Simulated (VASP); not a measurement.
Here is a VASP 6.6.1 calculation.

File INCAR:

```
SYSTEM = BaO
PREC = Accurate
ENCUT = 600
EDIFF = 1E-7
ISMEAR = 0
SIGMA = 0.02
LREAL = .False.
LASPH = .True.
NELM = 80
ALGO = Fast
ISIF = 3
LWAVE = .False.
LCHARG = .False.
GGA = PS
IBRION = 2
NSW = 90
EDIFFG = -0.005
```

Contents of KPOINTS:

```
Automatic mesh
0
Gamma
  3 3 2
  0 0 0
```

The input POSCAR:

```
BaO
1.0
    3.8186334600      0.0000000000      0.0000000000
   -1.9093167300      3.3070335900      0.0000000000
    0.0000000000      0.0000000000      6.6541991900
Ba O
2 2
Direct
    0.3333333300      0.6666666700      0.2500000000
    0.6666666700      0.3333333300      0.7500000000
    0.0000000000      0.0000000000      0.5000000000
    0.0000000000      0.0000000000      0.0000000000
```

Potentials or basis: VASP PAW PBE potentials, release 64 (Ba_sv, O).

Run with:

```sh
$ cat potpaw_PBE.64/Ba_sv/POTCAR potpaw_PBE.64/O/POTCAR > POTCAR
$ mpirun -np 1 vasp_std > vasp.out
```

What does it give for the relaxed volume?

20.32 Å³/atom.

What does it give for the band gap on the k mesh?

2.61 eV, indirect (least direct gap 2.75 eV).

Predict the relaxed cell.

a = 3.771 Å, b = 3.771 Å, c = 6.598 Å, α = 90.00°, β = 90.00°, γ = 120.00°.

Predict the space group after relaxing (to 0.05 Å).

P6_3/mmc (No. 194).

Final structure:
```
Ba O
1.0
     3.77113    0.00000    0.00000
    -1.88556    3.26589    0.00000
     0.00000    0.00000    6.59832
Ba O
2 2
Cartesian
  0.0000 2.1773 1.6496
  1.8856 1.0886 4.9487
  0.0000 0.0000 3.2992
  0.0000 0.0000 0.0000
```

Caveat: the k mesh is coarse (spacing up to 0.63 Å⁻¹), so the values aren't converged; the PAW data sets were made with another functional, which shifts forces and pressure a little; spin-orbit coupling is left out, which moves the levels of the heavy elements; an odd mesh through Γ misses points on the zone boundary, where band edges often lie.

The PBEsol cell relaxation behind this (4 atoms in its input) needed 73 s on one MPI rank of Intel Xeon Platinum 8259CL (Skylake/Cascade Lake). The host was shared with other jobs.
